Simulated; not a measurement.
# MoSe2 (R3m): further runs

One crystal, MoSe2, is run at these levels: LDA; tasks: single point, equation of state.

All numbers are computed with an electronic-structure code; they aren't measurements. Logs are shortened: lines on timing, memory, paths and dates and some standing lists are left out, and cuts for length are marked.

## (1) The structure

It takes space group R3m (No. 160, trigonal). The conventional cell has a = 3.320 Å, b = 3.320 Å, c = 20.579 Å, α = 90.00°, β = 90.00°, γ = 120.00°. Mo (site symmetry 3m) is surrounded by 6 Se at 2.53 Å. Se (site symmetry 3m) is surrounded by 3 Mo at 2.53 Å. Around Se (site symmetry 3m) lie 3 Mo at 2.53 Å.

Measurements of this composition are mostly on another form, of space group No. 194.

## (2) Single point, LDA, 20.52 Å³/atom (volume scaled by 0.94)

input.yaml

```yaml
crystal:
  lattice:
    - [1.6261800074, 0.938875465, 6.7197514515]
    - [-1.6261800074, 0.938875465, 6.7197514515]
    - [0.0, -1.8777509301, 6.7197514515]
  atoms:
    - { symbol: Mo, position: [0.66675996, 0.66675996, 0.66675996] }
    - { symbol: Se, position: [0.25306245, 0.25306245, 0.25306245] }
    - { symbol: Se, position: [0.41384459, 0.41384459, 0.41384459] }
kpoints:
  mp_grid: { grid: [9, 9, 9] }
scf:
  occupations: { method: fermi_dirac, width: 0.05 }
hamiltonian:
  xc: lda
  pseudopotentials: { kind: all_electron, lapw: { basis_error: 0.002 } }
output:
  forces: true
  stress: true
  eigenvalues: true
```

Potentials or basis: all-electron LAPW, scalar-relativistic.

Launch:

```bash
$ dft run input.yaml --threads 2 --pin off --max-ram 6144MiB --backend cpu --events-out ev --progress --plain --runs-dir out
```

The program printed:

```text
Warning: RAYON_NUM_THREADS=2 ignored (pool sized by the plan → 2); use --threads N
LAPW: plane waves up to 8.503 Å⁻¹, error target 2.0e-3 eV per atom; small_component_spin mean_spin; Se in spheres of 1.222 Å, 24 of its electrons in bands, Dirac shells []; Mo in spheres of 1.258 Å, 30 of its electrons in bands, Dirac shells [] (how accurate: hamiltonian.pseudopotentials.lapw.basis_error, Limitations)
Engine: dft, x86_64-unknown-linux-gnu
Pseudopotentials: kind: all_electron
Pseudopotential: Mo, LAPW, valence charge 30, lapw/all_electron/scalar/gaussian/Mo, Koelling and Harmon's equation, gaussian nucleus
Pseudopotential: Se, LAPW, valence charge 24, lapw/all_electron/scalar/gaussian/Se, Koelling and Harmon's equation, gaussian nucleus
Functional definition: SPW92
  exchange = slater_x
  correlation = pw_c
Crystal: 3 atoms, lattice volume = 61.558 Å³
Basis set: ecut = 275.4742396076991 eV, 661 PW (Γ), FFT grids on a1−a3, a2−a3, a3, exchange–correlation at level 2
Bands: 47, of which v1, the nominal top of the filled ones, is band 39 counted from 1 (38 counted from 0)
Symmetry: 6 space group operations
Space group: R3m (ITA 160), of the structure as read, at distance tolerance 3.9e-5 Å
k-points: 85 of 729 (time reversal used)
Non-local potential: Mo, projectors of the file, none
Non-local potential: Se, projectors of the file, none
Initial density: superposition of atomic densities (chi_scale 0.1, normalization cell, long waves kept (reshape's long-wave potential 0.22 eV rms))
Initial wavefunctions: plane waves of lowest kinetic energy (no species holds an atomic orbital)
Functional: x = slater, c = lda
iter 1 solved again at ethr=2.36e-3 eV; its pass at ethr=1.00e-1 eV (dr2=1.84e0 eV) is discarded
SCF iter   1: F=—  HF=-242147.794391 eV  |F-HF|=—  |Δ(HF+E_count)|=         —  Δρ=4.90e-2  dr2=1.84e0  ethr=2.36e-3  ⟨swp⟩=2.0  Hψ=25009  notcnv=0
preconditioner: auto → Resta (q_TF=auto, 2.838 Å⁻¹)  ε∞=4.2  [insulator: Δε(μ)=1.124 eV  Ē_g=11.208 eV  σ=0.050 eV  W_gap=1.00  n_scr=30 (ndim 8)  ℏωp=20.1 eV  f_vac=0.172  D(μ)=0.00/eV (n_scr^D=0)  ε∞_Penn≈4.2]
SCF iter   2: F=—  HF=-242147.324177 eV  |F-HF|=—  |Δ(HF+E_count)|=   4.70e-1  Δρ=2.82e-2  dr2=2.39e0  ethr=2.36e-3  ⟨swp⟩=2.5  Hψ=12545  notcnv=0
SCF iter   3: F=—  HF=-242146.965593 eV  |F-HF|=—  |Δ(HF+E_count)|=   3.59e-1  Δρ=1.60e-2  dr2=2.38e-1  ethr=2.36e-3  ⟨swp⟩=2.1  Hψ=11214  notcnv=0
iter 4 solved again at ethr=1.16e-5 eV; its pass at ethr=3.05e-4 eV (dr2=9.06e-3 eV) is discarded
SCF iter   4: F=—  HF=-242146.885608 eV  |F-HF|=—  |Δ(HF+E_count)|=   8.00e-2  Δρ=2.54e-3  dr2=9.06e-3  ethr=1.16e-5  ⟨swp⟩=2.0  Hψ=20714  notcnv=0
SCF iter   5: F=—  HF=-242146.884647 eV  |F-HF|=—  |Δ(HF+E_count)|=   9.62e-4  Δρ=1.42e-3  dr2=2.41e-3  ethr=1.16e-5  ⟨swp⟩=2.0  Hψ=11815  notcnv=0
SCF iter   6: F=—  HF=-242146.883965 eV  |F-HF|=—  |Δ(HF+E_count)|=   6.82e-4  Δρ=5.91e-4  dr2=4.22e-4  ethr=3.09e-6  ⟨swp⟩=2.0  Hψ=11815  notcnv=0
SCF iter   7: F=—  HF=-242146.883961 eV  |F-HF|=—  |Δ(HF+E_count)|=   3.96e-6  Δρ=1.89e-4  dr2=6.97e-5  ethr=5.41e-7  ⟨swp⟩=2.0  Hψ=11815  notcnv=0
SCF iter   8: F=—  HF=-242146.883954 eV  |F-HF|=—  |Δ(HF+E_count)|=   6.78e-6  Δρ=8.11e-5  dr2=1.09e-5  ethr=8.94e-8  ⟨swp⟩=2.0  Hψ=11815  notcnv=0
SCF iter   9: F=—  HF=-242146.883953 eV  |F-HF|=—  |Δ(HF+E_count)|=   9.09e-7  Δρ=1.47e-5  dr2=2.64e-7  ethr=1.40e-8  ⟨swp⟩=2.0  Hψ=11817  notcnv=0
iter 10 did not close the SCF: its close was put off for a basis of augmented plane waves that was refined there (scf_convergence_deferred on its scf_iter line)
SCF iter  10: F=-242146.883953 eV  HF=-242146.883953 eV  |F-HF|=2.53e-8  |Δ(HF+E_count)|=   1.66e-8  Δρ=4.52e-6  dr2=2.93e-8  ethr=3.38e-10  ⟨swp⟩=2.4  Hψ=11860  notcnv=0
SCF iter  11: F=—  HF=-242146.884291 eV  |F-HF|=—  |Δ(HF+E_count)|=         —  Δρ=3.44e-5  dr2=1.48e-6  ethr=3.76e-11  ⟨swp⟩=2.2  Hψ=11843  notcnv=0
the basis was enlarged: its passes take 56.2 KiB over the memory plan, 2 of 2 planned eigensolver slots
SCF iter  12: F=—  HF=-242146.884263 eV  |F-HF|=—  |Δ(HF+E_count)|=   2.82e-5  Δρ=3.21e-5  dr2=1.50e-6  ethr=3.76e-11  ⟨swp⟩=3.5  Hψ=13549  notcnv=0
SCF iter  13: F=—  HF=-242146.884262 eV  |F-HF|=—  |Δ(HF+E_count)|=   8.95e-7  Δρ=8.96e-6  dr2=9.01e-8  ethr=3.76e-11  ⟨swp⟩=3.0  Hψ=13063  notcnv=0
SCF iter  14: F=-242146.884262 eV  HF=-242146.884262 eV  |F-HF|=2.52e-8  |Δ(HF+E_count)|=   1.02e-7  Δρ=2.45e-6  dr2=7.46e-9  ethr=3.76e-11  ⟨swp⟩=3.0  Hψ=12076  notcnv=0
SCF 1 converged in 14 iterations: F = -242146.884262 eV  dr2 = 7.46e-9
SCF converged after 14 iterations
Free energy (F): -242146.884262 eV
Harris-Foulkes:  -242146.884262 eV  (|F-HF|=2.52e-8)
Internal energy: -242146.884261 eV  (E = F + TS)
E sigma→0 (E₀):  -242146.884261 eV
Entropy (-TS):   -0.000000 eV (-0.000 meV/atom)
Fermi energy:    13.319288 eV
--- Per-component energies (eV) ---
  E_band       = -7407.886563
  E_kinetic    = 249194.722736
  E_xc         = -7876.320798
  E_electrostatic = -483465.286199  (all electrons and nuclei)
  E_smearing   = -0.000000  (= −TS)
  E_closure    = 0.000000  (closes the sum)
  E_atoms      = -242124.243488  (free atoms, spherical and without spin; not in F)
  Σ components = -242146.884262   (vs F -242146.884262, Δ=0.00e0)
  Basis errors (estimates in eV, not in F): energy 7.7e-4 per atom: plane waves 6.9e-4 (4.1e-4 summed), levels above the bands 3.2e-78, relativity 7.2e-9, radial functions 7.8e-5, core shells 1.7e-6; eigenvalues (radial functions only) 3.0e-6; not estimated: angular momenta, meshes, grids; target (lapw.basis_error) 2.0e-3; muffin-tin radii Se 1.222 Å, Mo 1.258 Å
--- Forces (eV/Å), atoms counted from 1 ---
  atom   1  Mo    -0.00000000    -0.00000000     0.02424631
  atom   2  Se    -0.00000000     0.00000000    -0.69667698
  atom   3  Se     0.00000000    -0.00000000     0.67240097
  max |Σ_I F_I| component: 2.97e-5 eV/Å
--- Stress (GPa, compression-positive) ---
        1.584013       0.000000       0.000000
        0.000000       1.584013      -0.000000
        0.000000      -0.000000       4.341914
  P = ⅓ Tr σ = 2.5033 GPa (25.033 kbar)
--- Band table (eV; the first three rows and the last of 85) ---
  k-point 0: bands = ["-362.4573", "-362.4290", "-362.4290", "-205.0096", "-205.0096", "-205.0035", "-204.9835", "-204.9835", "-194.1636", "-194.1623", "-134.2195", "-134.2195", "-134.2185", "-134.2185", "-134.1658", "-134.1639", "-48.0957", "-34.9919", "-34.9919", "-34.9908", "-34.9908", "-34.9542", "-34.9542", "-34.9521", "-34.9521", "-34.9388", "-34.9351", "-22.3587", "-22.1276", "-22.1276", "-2.1496", "-0.7881", "6.3986", "10.1374", "10.1374", "11.2224", "11.2224", "11.7040", "11.8095", "15.5143", "15.5143", "15.9315", "15.9315", "18.1299", "20.3982", "21.1204", "23.6748"]
  k-point 1: bands = ["-362.4573", "-362.4290", "-362.4290", "-205.0096", "-205.0096", "-205.0035", "-204.9835", "-204.9835", "-194.1636", "-194.1623", "-134.2195", "-134.2195", "-134.2185", "-134.2185", "-134.1658", "-134.1639", "-48.0924", "-34.9918", "-34.9913", "-34.9908", "-34.9902", "-34.9543", "-34.9543", "-34.9524", "-34.9522", "-34.9385", "-34.9348", "-22.3502", "-22.1653", "-22.1360", "-1.9667", "-0.7056", "6.6198", "9.7121", "10.3238", "10.4452", "10.9382", "11.8009", "12.1237", "15.0899", "15.1924", "15.6582", "15.7858", "19.0149", "20.6970", "22.0397", "23.1388"]
  k-point 2: bands = ["-362.4573", "-362.4290", "-362.4290", "-205.0096", "-205.0096", "-205.0035", "-204.9835", "-204.9835", "-194.1636", "-194.1623", "-134.2195", "-134.2195", "-134.2185", "-134.2185", "-134.1658", "-134.1639", "-48.0838", "-34.9917", "-34.9907", "-34.9897", "-34.9887", "-34.9546", "-34.9545", "-34.9530", "-34.9524", "-34.9378", "-34.9340", "-22.3286", "-22.2598", "-22.1573", "-1.4633", "-0.4795", "7.1296", "8.8266", "9.3849", "10.3544", "10.8212", "11.6134", "11.7755", "14.2251", "15.1224", "15.4264", "16.2628", "19.7072", "21.4000", "21.7762", "22.2696"]
  k-point 84: bands = ["-362.4573", "-362.4290", "-362.4290", "-205.0096", "-205.0096", "-205.0035", "-204.9835", "-204.9835", "-194.1636", "-194.1623", "-134.2195", "-134.2195", "-134.2185", "-134.2185", "-134.1658", "-134.1639", "-48.0924", "-34.9918", "-34.9913", "-34.9908", "-34.9902", "-34.9543", "-34.9543", "-34.9524", "-34.9522", "-34.9384", "-34.9349", "-22.3502", "-22.1653", "-22.1360", "-1.8274", "-0.9233", "7.3482", "9.4546", "9.7015", "10.3140", "10.9544", "11.2860", "12.5854", "15.1121", "15.3904", "15.5697", "15.8609", "19.5244", "21.5136", "22.3056", "22.6722"]
```

Wall time 56 s (2 threads of Intel Xeon Platinum 8488C (Sapphire Rapids), shared host); peak memory 0.63 GiB.

Results:

* Free energy: -242146.8843 eV
* Pressure: 2.5 GPa
* Largest force: 0.697 eV/Å
* Band gap on the k mesh: 1.16 eV, indirect (least direct gap 1.56 eV)

Caveat: an odd mesh through Γ misses points on the zone boundary, where band edges often lie.

## (3) Single point, LDA, 20.96 Å³/atom (volume scaled by 0.96)

input.yaml: that of step 2 with these lines changed.

```diff
@@ -2,5 +2,5 @@
   lattice:
-    - [1.6261800074, 0.938875465, 6.7197514515]
-    - [-1.6261800074, 0.938875465, 6.7197514515]
-    - [0.0, -1.8777509301, 6.7197514515]
+    - [1.6376323566, 0.9454874819, 6.767075204]
+    - [-1.6376323566, 0.9454874819, 6.767075204]
+    - [0.0, -1.8909749639, 6.767075204]
   atoms:
```

Potentials or basis: all-electron LAPW, scalar-relativistic.

Launch:

```bash
$ dft run input.yaml --threads 2 --pin off --max-ram 6144MiB --backend cpu --events-out ev --progress --plain --runs-dir out
```

Wall time 52 s (2 threads of Intel Xeon Platinum 8488C (Sapphire Rapids), shared host); peak memory 0.63 GiB.

The run converged. Its results:

```
Free energy            : -242146.8928 eV
Pressure               : -0.3 GPa
Largest force          : 0.333 eV/Å
Band gap on the k mesh : 1.16 eV, indirect (least direct gap 1.52 eV)
```

Caveat: an odd mesh through Γ misses points on the zone boundary, where band edges often lie.

## (4) Single point, LDA, 21.39 Å³/atom (volume scaled by 0.98)

input.yaml: that of step 3 with these lines changed.

```diff
@@ -2,5 +2,5 @@
   lattice:
-    - [1.6376323566, 0.9454874819, 6.767075204]
-    - [-1.6376323566, 0.9454874819, 6.767075204]
-    - [0.0, -1.8909749639, 6.767075204]
+    - [1.6489267298, 0.9520082913, 6.813746163]
+    - [-1.6489267298, 0.9520082913, 6.813746163]
+    - [0.0, -1.9040165826, 6.813746163]
   atoms:
```

Launch:

```bash
$ dft run input.yaml --threads 2 --pin off --max-ram 6144MiB --backend cpu --events-out ev --progress --plain --runs-dir out
```

It took 58 s on 2 threads of Intel Xeon Platinum 8488C (Sapphire Rapids), shared host; peak memory 0.63 GiB.

It converged, with:

| Property | Result |
| --- | --- |
| Free energy | -242146.8793 eV |
| Pressure | -2.9 GPa |
| Largest force | 0.024 eV/Å |
| Band gap on the k mesh | 1.16 eV, indirect (least direct gap 1.47 eV) |

Caveat: an odd mesh through Γ misses points on the zone boundary, where band edges often lie.

## (5) Single point, LDA, 21.83 Å³/atom

input.yaml: that of step 4 with these lines changed.

```diff
@@ -2,5 +2,5 @@
   lattice:
-    - [1.6489267298, 0.9520082913, 6.813746163]
-    - [-1.6489267298, 0.9520082913, 6.813746163]
-    - [0.0, -1.9040165826, 6.813746163]
+    - [1.6600684646, 0.9584409749, 6.859786385]
+    - [-1.6600684646, 0.9584409749, 6.859786385]
+    - [0.0, -1.9168819498, 6.859786385]
   atoms:
```

Launch:

```bash
$ dft run input.yaml --threads 2 --pin off --max-ram 6144MiB --backend cpu --events-out ev --progress --plain --runs-dir out
```

Wall time 55 s (2 threads of Intel Xeon Platinum 8488C (Sapphire Rapids), shared host); peak memory 0.63 GiB.

Results (log left out):

```yaml
Free_energy: -242146.8462 eV
Pressure: -5.2 GPa
Largest_force: 0.333 eV/Å
Band_gap_on_the_k_mesh: 1.15 eV, indirect (least direct gap 1.43 eV)
```

Caveat: an odd mesh through Γ misses points on the zone boundary, where band edges often lie.

## (6) Single point, LDA, 22.27 Å³/atom (volume scaled by 1.02)

input.yaml: that of step 5 with these lines changed.

```diff
@@ -2,5 +2,5 @@
   lattice:
-    - [1.6600684646, 0.9584409749, 6.859786385]
-    - [-1.6600684646, 0.9584409749, 6.859786385]
-    - [0.0, -1.9168819498, 6.859786385]
+    - [1.6710626159, 0.9647884511, 6.9052167579]
+    - [-1.6710626159, 0.9647884511, 6.9052167579]
+    - [0.0, -1.9295769022, 6.9052167579]
   atoms:
```

Potentials or basis: all-electron LAPW, scalar-relativistic.

Launch:

```bash
$ dft run input.yaml --threads 2 --pin off --max-ram 6144MiB --backend cpu --events-out ev --progress --plain --runs-dir out
```

Run time: 59 s. Hardware: 2 threads of Intel Xeon Platinum 8488C (Sapphire Rapids), shared host; peak memory 0.62 GiB.

It converged, with:

```
Free energy            : -242146.7955 eV
Pressure               : -7.2 GPa
Largest force          : 0.617 eV/Å
Band gap on the k mesh : 1.14 eV, indirect (least direct gap 1.39 eV)
```

Caveat: an odd mesh through Γ misses points on the zone boundary, where band edges often lie.

## (7) Single point, LDA, 22.70 Å³/atom (volume scaled by 1.04)

input.yaml: that of step 6 with these lines changed.

```diff
@@ -2,5 +2,5 @@
   lattice:
-    - [1.6710626159, 0.9647884511, 6.9052167579]
-    - [-1.6710626159, 0.9647884511, 6.9052167579]
-    - [0.0, -1.9295769022, 6.9052167579]
+    - [1.6819139759, 0.9710534867, 6.9500570842]
+    - [-1.6819139759, 0.9710534867, 6.9500570842]
+    - [0.0, -1.9421069735, 6.9500570842]
   atoms:
```

Launch:

```bash
$ dft run input.yaml --threads 2 --pin off --max-ram 6144MiB --backend cpu --events-out ev --progress --plain --runs-dir out
```

Wall time 62 s (2 threads of Intel Xeon Platinum 8488C (Sapphire Rapids), shared host); peak memory 0.6 GiB.

The run converged. Its results:

```yaml
Free_energy: -242146.7292 eV
Pressure: -9.0 GPa
Largest_force: 0.880 eV/Å
Band_gap_on_the_k_mesh: 1.12 eV, indirect (least direct gap 1.35 eV)
```

Caveat: an odd mesh through Γ misses points on the zone boundary, where band edges often lie.

## (8) Single point, LDA, 23.14 Å³/atom (volume scaled by 1.06)

input.yaml: that of step 7 with these lines changed.

```diff
@@ -2,5 +2,5 @@
   lattice:
-    - [1.6819139759, 0.9710534867, 6.9500570842]
-    - [-1.6819139759, 0.9710534867, 6.9500570842]
-    - [0.0, -1.9421069735, 6.9500570842]
+    - [1.6926270926, 0.9772387075, 6.9943261572]
+    - [-1.6926270926, 0.9772387075, 6.9943261572]
+    - [0.0, -1.9544774151, 6.9943261572]
   atoms:
```

Launch:

```bash
$ dft run input.yaml --threads 2 --pin off --max-ram 6144MiB --backend cpu --events-out ev --progress --plain --runs-dir out
```

Wall time 63 s (2 threads of Intel Xeon Platinum 8488C (Sapphire Rapids), shared host); peak memory 0.61 GiB.

Results (log left out):

| Item | Value |
| --- | --- |
| Free energy | -242146.6492 eV |
| Pressure | -10.6 GPa |
| Largest force | 1.123 eV/Å |
| Band gap on the k mesh | 1.10 eV, indirect (least direct gap 1.31 eV) |

Caveat: an odd mesh through Γ misses points on the zone boundary, where band edges often lie; forces of over 1 eV/Å show positions far from the minimum, so gaps and moduli don't describe the material at rest.

## (9) Equation of state, LDA

Potentials or basis: all-electron LAPW, scalar-relativistic.

No new run: the results of the series are fitted here.

Results:

```yaml
Equilibrium_volume: 20.90 Å³/atom
Bulk_modulus_at_fixed_shape_and_positions: 131 GPa
Pressure_derivative_of_the_bulk_modulus: 4.6
```

Energy against volume, from the lowest point:
| volume (Å³/atom) | energy (meV/atom) |
| --- | --- |
| 20.519 | 2.84 |
| 20.956 | 0.00 |
| 21.392 | 4.50 |
| 21.829 | 15.54 |
| 22.265 | 32.43 |
| 22.702 | 54.52 |
| 23.139 | 81.21 |

Caveat: the cell was scaled at fixed shape and fractional positions, which overstates the stiffness of a crystal with free parameters, most of all of layers and chains.

## (10) For comparison

An earlier run on the cell as given: functional PBE; potentials or basis all-electron LAPW, scalar-relativistic; cutoff 285 eV (chosen from the basis error); basis error allowed 0.001 eV/atom; k mesh 9 × 9 × 9; occupations fermi-dirac, width 0.05 eV; no spin polarisation.

* Pressure: 1.4 GPa
* Largest force: 0.219 eV/Å
* Band gap on the k mesh: 1.18 eV, indirect (least direct gap 1.43 eV)
